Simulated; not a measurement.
Vacancy hop by nudged elastic band: ZrBr

Launch command:

```bash
dft run input.yaml --threads 4 --pin off --max-ram 8192MiB --backend cpu --events-out ev --progress --plain --runs-dir out
```

input.yaml:

```yaml
crystal:
  lattice:
    - [6.95922417, 0.0, 0.0]
    - [-3.47961209, 6.02686492, -1.1e-07]
    - [-1.73980604, 1.00447765, 9.29425198]
  atoms:
    - { symbol: Zr, position: [0.10587131, 0.39491871, 0.62780225] }
    - { symbol: Zr, position: [0.39455544, 0.10371773, 0.37198117] }
    - { symbol: Br, position: [0.19611066, 0.30344087, 0.17833731] }
    - { symbol: Br, position: [0.30635357, 0.19735234, 0.82567678] }
    - { symbol: Zr, position: [0.10360392, 0.89672127, 0.62564026] }
    - { symbol: Br, position: [0.1966375, 0.80482758, 0.17825727] }
    - { symbol: Br, position: [0.30541771, 0.69344974, 0.82489185] }
    - { symbol: Zr, position: [0.5979995, 0.39188141, 0.62237521] }
    - { symbol: Zr, position: [0.89431199, 0.10386539, 0.37306027] }
    - { symbol: Br, position: [0.69759326, 0.30229703, 0.17792588] }
    - { symbol: Br, position: [0.80426982, 0.19785853, 0.82492752] }
    - { symbol: Zr, position: [0.60177338, 0.88837981, 0.62694284] }
    - { symbol: Zr, position: [0.89662317, 0.59964585, 0.36840758] }
    - { symbol: Br, position: [0.69698653, 0.80473511, 0.17451593] }
    - { symbol: Br, position: [0.80161336, 0.6983328, 0.8258756] }
kpoints:
  mp_grid: { grid: [3, 3, 2] }
magnetization:
  spin_polarized: false
scf:
  occupations: { method: cold, width: 0.15 }
hamiltonian:
  pseudopotentials: { kind: paw }
  xc: pbe
basis:
  ecutwfc: 420
neb:
  images: 3
  relax_end_points: true
  climbing: true
  f_tol: 0.1
  max_iterations: 40
  order_check: false
  final_atoms:
    - { symbol: Zr, position: [0.10587131, 0.39491871, 0.62780225] }
    - { symbol: Zr, position: [0.39455544, 0.10371773, 0.37198117] }
    - { symbol: Br, position: [0.19611066, 0.30344087, 0.17833731] }
    - { symbol: Br, position: [0.30635357, 0.19735234, 0.82567678] }
    - { symbol: Zr, position: [0.10360392, 0.89672127, 0.62564026] }
    - { symbol: Br, position: [0.1966375, 0.80482758, 0.17825727] }
    - { symbol: Br, position: [0.30541771, 0.69344974, 0.82489185] }
    - { symbol: Zr, position: [0.40065783, 0.60746712, 0.37299897] }
    - { symbol: Zr, position: [0.89431199, 0.10386539, 0.37306027] }
    - { symbol: Br, position: [0.69759326, 0.30229703, 0.17792588] }
    - { symbol: Br, position: [0.80426982, 0.19785853, 0.82492752] }
    - { symbol: Zr, position: [0.60177338, 0.88837981, 0.62694284] }
    - { symbol: Zr, position: [0.89662317, 0.59964585, 0.36840758] }
    - { symbol: Br, position: [0.69698653, 0.80473511, 0.17451593] }
    - { symbol: Br, position: [0.80161336, 0.6983328, 0.8258756] }
```

Origin of the cell: a database entry, scaled a little.

The cell is 2×2×1 cells of ZrBr with one Zr taken out; atom 8 (Zr) hops into the empty site, 3.05 Å away before the end points are relaxed. All atoms were shaken by about 0.02 Å first.

Output (shortened):

```
SCF iter   1: F=—  HF=-51564.721946 eV  Δρ=5.69e-3  dr2=2.95e-1
SCF iter   2: F=—  HF=-51564.717026 eV  S|Δr|=    0.00e0  Δρ=3.25e-3  dr2=1.13e-1  defer=1
SCF iter   3: F=—  HF=-51564.703774 eV  S|Δr|=    0.00e0  Δρ=1.38e-3  dr2=3.22e-2  defer=1
[… 4 lines left out …]
SCF iter   8: F=—  HF=-51564.700868 eV  S|Δr|=    0.00e0  Δρ=3.62e-5  dr2=1.52e-5
SCF iter   9: F=—  HF=-51564.700868 eV  S|Δr|=    0.00e0  Δρ=9.53e-6  dr2=6.04e-7
SCF iter  10: F=-51564.700868 eV  HF=-51564.700868 eV  S|Δr|=    0.00e0  Δρ=3.31e-6  dr2=8.67e-8
NEB iter   1: max|band force component| = 1.357e0 eV/Å  barrier→ = 1.6798 eV  barrier← = 1.6798 eV  Δτ_max = 0.2000 Å  (59 SCF iters)
NEB iter   2: max|band force component| = 1.468e0 eV/Å  barrier→ = 1.0091 eV  barrier← = 1.0090 eV  Δτ_max = 0.0999 Å  (36 SCF iters)
NEB iter   3: max|band force component| = 4.563e-1 eV/Å  barrier→ = 0.6702 eV  barrier← = 0.6702 eV  CI = image 2  Δτ_max = 0.1983 Å  (35 SCF iters)
NEB iter   4: max|band force component| = 6.954e-1 eV/Å  barrier→ = 0.6622 eV  barrier← = 0.6622 eV  CI = image 3  Δτ_max = 0.1062 Å  (32 SCF iters)
NEB iter   5: max|band force component| = 1.562e-1 eV/Å  barrier→ = 0.6579 eV  barrier← = 0.6579 eV  CI = image 3  Δτ_max = 0.0975 Å  (29 SCF iters)
NEB iter   6: max|band force component| = 1.674e-1 eV/Å  barrier→ = 0.6459 eV  barrier← = 0.6459 eV  CI = image 3  Δτ_max = 0.0432 Å  (28 SCF iters)
NEB iter   7: max|band force component| = 7.952e-2 eV/Å  barrier→ = 0.6422 eV  barrier← = 0.6422 eV  CI = image 3  Δτ_max = 0.0000 Å  (25 SCF iters)
--- NEB band (5 images, 7 band iterations, 244 SCF iterations, 93 more in tests of the images' electronic states and relaxations of end points) ---
  forward barrier  = 0.642244 eV
  backward barrier = 0.642240 eV
  lagrangian_above_aufbau_ev (what the smearing adds, to first order; not taken off the barriers): saddle image -0.000461 eV, end points -0.007240 and -0.007336 eV
  climbing image's point = of an order that was not read
  energies are F+E_penalty+E_count in eV, relative to image 0
  image     s (Å)  Δ vs image 0  max|band force component| (eV/Å)
      0    0.0000      0.000000                                 —
      1    0.8973      0.604960                          7.952e-2
      2    1.7948      0.516523                          5.100e-2
  *   3    2.6923      0.642244                          4.048e-2
      4    3.7761      0.000004                                 —
```

The converged band:

```json
{"image": "0", "path over all atoms (Å)": "0.00", "ΔF (eV)": "0.000", "Zr x": "1.68", "y": "3.04", "z (Å)": "5.81"}
{"image": "1", "path over all atoms (Å)": "0.90", "ΔF (eV)": "0.605", "Zr x": "1.28", "y": "3.27", "z (Å)": "5.35"}
{"image": "2", "path over all atoms (Å)": "1.79", "ΔF (eV)": "0.517", "Zr x": "0.89", "y": "3.50", "z (Å)": "4.75"}
{"image": "3", "path over all atoms (Å)": "2.69", "ΔF (eV)": "0.642", "Zr x": "0.61", "y": "3.66", "z (Å)": "4.09"}
{"image": "4", "path over all atoms (Å)": "3.78", "ΔF (eV)": "0.000", "Zr x": "0.06", "y": "3.98", "z (Å)": "3.49"}
```

Relaxed start, forces in eV/Å:

```xyz
15
Lattice="6.959 0.000 0.000 -3.480 6.027 0.000 -1.740 1.004 9.294" Properties=species:S:1:pos:R:3:forces:R:3 pbc="T T T" image=0
Zr   -1.680    3.042    5.808   -0.001   -0.001    0.001
Zr    1.681    0.964    3.431    0.004    0.001    0.007
Br    0.000    2.062    1.655    0.000    0.008   -0.008
Br    0.000    2.007    7.709    0.000    0.000   -0.001
Zr   -3.479    6.021    5.834    0.000    0.000   -0.003
Br   -1.687    4.987    1.655    0.006   -0.004   -0.005
Br   -1.735    5.014    7.708    0.000    0.000    0.000
Zr    1.684    3.041    5.807    0.001   -0.001    0.002
Zr    5.279    0.965    3.431   -0.003    0.002    0.008
Br    3.480    2.003    1.607    0.000    0.000   -0.003
Br    3.482    2.002    7.637   -0.001    0.000   -0.001
Zr    0.001    5.954    5.808    0.000    0.001    0.001
Zr    3.480    4.081    3.430    0.001   -0.002    0.008
Br    1.691    4.989    1.653   -0.007   -0.005   -0.007
Br    1.737    5.015    7.710    0.000    0.000   -0.001
```

Highest image (3), forces in eV/Å:

```xyz
15
Lattice="6.959 0.000 0.000 -3.480 6.027 0.000 -1.740 1.004 9.294" Properties=species:S:1:pos:R:3:forces:R:3 pbc="T T T" image=3
Zr   -1.902    2.999    5.895   -0.011   -0.016    0.032
Zr    1.827    0.862    3.382    0.023   -0.007    0.021
Br    0.050    2.124    1.795   -0.024   -0.002   -0.014
Br    0.022    2.098    7.532   -0.014    0.017   -0.003
Zr   -3.555    6.069    5.801   -0.014    0.008   -0.017
Br   -1.768    5.037    1.452    0.011   -0.006   -0.014
Br   -1.817    5.066    7.703   -0.002    0.001    0.009
Zr    0.612    3.663    4.091    0.052   -0.030    0.009
Zr    5.256    0.982    3.523   -0.023    0.014   -0.041
Br    3.570    1.955    1.549    0.012   -0.007   -0.001
Br    3.463    2.018    7.817   -0.004    0.002   -0.017
Zr   -0.070    6.172    5.895    0.008    0.017    0.032
Zr    3.644    4.011    3.383    0.018   -0.016    0.021
Br    1.664    4.920    1.795   -0.010    0.022   -0.014
Br    1.673    4.957    7.533   -0.022    0.003   -0.003
```

Relaxed end, forces in eV/Å:

```xyz
15
Lattice="6.959 0.000 0.000 -3.480 6.027 0.000 -1.740 1.004 9.294" Properties=species:S:1:pos:R:3:forces:R:3 pbc="T T T" image=4
Zr   -1.734    2.942    5.866   -0.003   -0.002   -0.002
Zr    1.744    1.069    3.488    0.000   -0.003    0.003
Br    0.008    2.007    1.587    0.001    0.001    0.000
Br    0.055    2.035    7.645    0.001   -0.001   -0.003
Zr   -3.533    6.058    5.866   -0.002    0.003   -0.003
Br   -1.737    5.020    1.660    0.000    0.000    0.001
Br   -1.735    5.020    7.690    0.001   -0.001    0.002
Zr    0.062    3.981    3.489   -0.004    0.004    0.002
Zr    5.225    1.001    3.464    0.000   -0.003   -0.002
Br    3.481    2.008    1.588   -0.001    0.001   -0.001
Br    3.429    2.038    7.639    0.001   -0.001    0.002
Zr    0.064    6.058    5.866    0.002    0.002    0.000
Zr    3.425    3.981    3.488    0.004    0.004    0.004
Br    1.745    5.016    1.587    0.001   -0.001   -0.001
Br    1.745    4.963    7.645    0.000   -0.001   -0.002
```

Barrier of this path: 0.64 eV forwards, 0.64 eV backwards, after 7 band iterations.

Caveats: no moments, though an odd count or open d shells may carry them; the k mesh is coarse if the cell is a metal; a small cell with a neutral vacancy and no spin, whose shape can make like sites unlike; the cell is held at a rescaled volume, and strain moves barriers; the hop was drawn among near neighbours and need not be the easiest path; few images and a loose tolerance, and neither the top nor the ends were tested for their order; the path has more than one hump.

The run took 7.7 min on 4 threads of Arm Neoverse V1, on a shared host, peak memory 1.9 GiB, from the program's own first density.
